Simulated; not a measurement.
The system is CaNi2.

```
Ni Ca
1.0
     0.00000    3.56266    3.56266
     3.56266    0.00000    3.56266
     3.56266    3.56266    0.00000
Ni Ca
4 2
Direct
  0.12500 0.12500 0.62500
  0.12500 0.62500 0.12500
  0.62500 0.12500 0.12500
  0.12500 0.12500 0.12500
  0.75000 0.75000 0.75000
  0.50000 0.50000 0.50000
```

The cell is a database's computed one.

* Program: an electronic-structure code
* Task: relaxation of cell and atoms
* Functional: LDA
* Potentials or basis: built-in PAW
* Cutoff: 420 eV (not typed: the program's choice for these potentials)
* k mesh: 7 × 7 × 7
* Occupations: fermi-dirac, width 0.05 eV
* Spin: collinear spin, ferromagnetic start
* Starting moments: [1.0, 1.0, 1.0, 1.0, 0.0, 0.0] μB

At the start: volume 15.07 Å³/atom.

**Question.** How do energy, volume and symmetry change on relaxing?

**Answer.** It ends after 5 steps and the volume is 14.06 Å³/atom (-6.7 %); space group Fd-3m (No. 227, to 0.05 Å); moment 0.00 μB per cell.

The path:
```csv
step,energy change (eV),largest force (eV/Å),volume (Å³)
1,0.0000,0.0000,90.44
2,-0.1430,0.0000,85.07
3,-0.1455,0.0000,84.25
4,-0.1455,0.0000,84.34
5,-0.1438,0.0000,84.34
```

Final structure:
```yaml
crystal:
  lattice:
    - [0.00000, 3.48076, 3.48076]
    - [3.48076, 0.00000, 3.48076]
    - [3.48076, 3.48076, 0.00000]
  atoms:
    - { symbol: Ni, position: [0.12500, 0.12500, 0.62500] }
    - { symbol: Ni, position: [0.12500, 0.62500, 0.12500] }
    - { symbol: Ni, position: [0.62500, 0.12500, 0.12500] }
    - { symbol: Ni, position: [0.12500, 0.12500, 0.12500] }
    - { symbol: Ca, position: [0.75000, 0.75000, 0.75000] }
    - { symbol: Ca, position: [0.50000, 0.50000, 0.50000] }
```

Caveat: the plane-wave basis is chosen anew once the cell has moved, so the energies of steps on either side of that aren't comparable; the PAW data sets come from PBE, with cores solved anew for the run's functional, which leaves a small shift of forces and pressure; the starting moments weren't kept.

Cost: the LDA cell relaxation behind this (6 atoms in its input) took 88 s (wall time) on 2 threads of Arm Neoverse N1, with a peak memory of 0.48 GiB. Launch command: `dft run input.yaml --threads 2 --pin off --max-ram 5632MiB --backend cpu --events-out ev --progress --plain --runs-dir out`. The host was shared, so the time is rough. The program was a development build.
